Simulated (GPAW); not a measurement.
Set up this calculation in GPAW 26.7.0, as an ASE script.

| Quantity | Value |
| --- | --- |
| Task | equation of state |
| Functional | LDA |
| Potentials or basis | the program's PAW data sets (release 1.2.1) made for this functional |
| Cutoff | 600 eV |
| Basis | pw |
| k mesh | 9 × 9 × 9 |
| Occupations | fermi-dirac, width 0.05 eV |
| Spin | no spin polarisation |
| Maxiter | 150 |
| Eos scales | [0.94, 0.96, 0.98, 1.0, 1.02, 1.04, 1.06] |

The system is CuPd (Skaergaardite).

```xyz
2
Lattice="2.9880 0.0000 0.0000 0.0000 2.9880 0.0000 0.0000 0.0000 2.9880" Properties=species:S:1:pos:R:3 pbc="T T T"
Pd    1.4940    1.4940    1.4940
Cu    0.0000    0.0000    0.0000
```

One way to write it, as run:

run.py

```python
from ase import Atoms
from ase.eos import EquationOfState
from ase.io import Trajectory
from ase.units import GPa
from gpaw import GPAW, PW

atoms = Atoms(['Pd', 'Cu'],
              cell=[[2.988, 0.0, 0.0],
                    [0.0, 2.988, 0.0],
                    [0.0, 0.0, 2.988]],
              scaled_positions=[[0.5, 0.5, 0.5],
                                [0.0, 0.0, 0.0]],
              pbc=True)

traj = Trajectory('eos.traj', 'w')
volumes, energies = [], []
for x in [0.94, 0.96, 0.98, 1.0, 1.02, 1.04, 1.06]:
    a = atoms.copy()
    a.set_cell(atoms.cell * x**(1 / 3), scale_atoms=True)
    calc = GPAW(mode=PW(600),
                xc='LDA',
                kpts={'size': (9, 9, 9), 'gamma': True},
                occupations={'name': 'fermi-dirac', 'width': 0.05},
                nbands=26,
                convergence={'density': 1e-05, 'energy': 1e-05},
                maxiter=150,
                txt=f'eos-{x:.2f}.txt')
    a.calc = calc
    energies.append(a.get_potential_energy(force_consistent=True))
    volumes.append(a.get_volume())
    p = -a.get_stress()[:3].mean() / GPa
    calc.write(f'eos-{x:.2f}.gpw')
    traj.write(a)
    print(f'{x:.2f} {volumes[-1]:10.4f} A^3 {energies[-1]:14.6f} eV {p:9.3f} GPa', flush=True)

v0, e0, B = EquationOfState(volumes, energies, eos='birchmurnaghan').fit()
print(f'V0 = {v0:.4f} A^3, E0 = {e0:.6f} eV, B0 = {B / GPa:.2f} GPa')
```

Potentials or basis: the program's PAW data sets (release 1.2.1) made for this functional, pw.

Launch:

```sh
$ OMP_NUM_THREADS=1 python run.py
```

It gave:

| Item | Value |
| --- | --- |
| Equilibrium volume | 12.63 Å³/atom |
| Bulk modulus | 204 GPa |
| Pressure derivative of the bulk modulus | 5.3 |

Caveat: with these Cu and Au data sets, volumes or pressures lay over 1.5 % or 2 GPa off other programs in two to four cells of ten.

Wall time 2.2 min on 1 thread of Arm Neoverse V1, with other jobs on the host, peak memory 0.24 GiB.
